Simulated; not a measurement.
# Property card for SnPd$_{3}$

Method: DFT r2SCAN, scalar-relativistic, plane waves, PAW.

Cutoff 500 eV; k points 10×10×10 on the computed 4-atom cell (Γ-centred); Gaussian smearing, width 0.10 eV; no spin polarisation.

The structure is relaxed at this level of theory with its symmetry kept. Whether it is the stable form of this composition wasn't checked.

Space group Pm-3m (No. 221). a = 4.002 Å, b = 4.002 Å, c = 4.002 Å, α = 90.00°, β = 90.00°, γ = 90.00°
```json
{"atom": "Sn", "site": "1a", "symmetry": "m-3m", "x": "0.0000", "y": "0.0000", "z": "0.0000"}
{"atom": "Pd", "site": "3c", "symmetry": "4/mm.m", "x": "0.5000", "y": "0.5000", "z": "0.0000"}
```

- Space group: Pm-3m (No. 221)
- Volume per atom: 108.1 bohr³
- Formation energy from the elements' standard states (uncorrected): -0.500 eV/atom
- Generalised Kohn–Sham band gap: none (metal)
- Density of states at the Fermi level: 0.24 states/eV per cell (so small that it hangs on the mesh: a semimetal, or crossings between mesh points)
- Löwdin character within 0.5 eV of the Fermi level: Pd 4d 77 %, Sn 5p 12 %, unprojected 7 %
- Bulk modulus: 166 GPa
- Its pressure derivative: 5.4
- Bader charges (e): Sn (1 in the cell) 0.87, Pd (3 in the cell) -0.29

Run times: 8 of the runs behind this took 15 to 83 s of wall time each (median 20 s), on one thread (processor not recorded). For example: r2SCAN single point (5 runs), 15 to 53 s each; r2SCAN cell relaxation, 83 s. This isn't a like-for-like benchmark. The program was a development build.
